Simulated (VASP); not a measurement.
Set up this calculation in VASP 6.6.1, as the native input.

- Task: relaxation of cell and atoms
- Functional: RPBE
- Potentials or basis: VASP PAW PBE potentials, release 64 (Sc_sv, Al)
- Cutoff: 600 eV
- k mesh: 8 × 8 × 8
- Occupations: fermi-dirac, width 0.05 eV
- Spin: no spin polarisation
- Further INCAR settings: ALGO = Normal; EDIFF = 1e-07; IBRION = 2; EDIFFG = -0.02; NSW = 60; ISIF = 3

The structure of ScAl lies in POSCAR:

```
ScAl
1.0
    3.3703489700      0.0000000000      0.0000000000
    0.0000000000      3.3703489700      0.0000000000
    0.0000000000      0.0000000000      3.3703489700
Sc Al
1 1
Direct
    0.5000000000      0.5000000000      0.5000000000
    0.0000000000      0.0000000000      0.0000000000
```

The cell comes from a database or a generator and needn't be the stable form of this composition.

One way to write it, as run:

INCAR

```
SYSTEM = ScAl
PREC = Accurate
ENCUT = 600
EDIFF = 1E-7
ISMEAR = -1
SIGMA = 0.05
LREAL = .FALSE.
LASPH = .TRUE.
NELM = 60
ALGO = Normal
ISIF = 3
LWAVE = .FALSE.
LCHARG = .FALSE.
GGA = RP
IBRION = 2
NSW = 60
EDIFFG = -0.02
```

KPOINTS

```
regular mesh
0
G
  8 8 8
  0 0 0
```

Potentials or basis: VASP PAW PBE potentials, release 64 (Sc_sv, Al).

Run with:

```sh
$ cat potpaw_PBE.64/Sc_sv/POTCAR potpaw_PBE.64/Al/POTCAR > POTCAR
$ mpirun -np 1 vasp_std > vasp.out
```

It gave:

The relaxed volume is 19.84 Å³/atom and the relaxed cell is a = 3.411 Å, b = 3.411 Å, c = 3.411 Å, α = 90.00°, β = 90.00°, γ = 90.00°. The space group after relaxing (to 0.05 Å) is Pm-3m (No. 221). The energy gained by relaxing is 6.0 meV/atom. The ionic steps are 3 and the pressure after relaxing is 0.0 GPa. The band gap on the k mesh is none (metal or under the smearing width).

Caveat: the PAW data sets were made with another functional, which shifts forces and pressure a little.

Run time: 31 s on 1 thread of Intel(R) Xeon(R) Platinum 8488C (Sapphire Rapids) (shared host), peak memory 0.17 GiB.
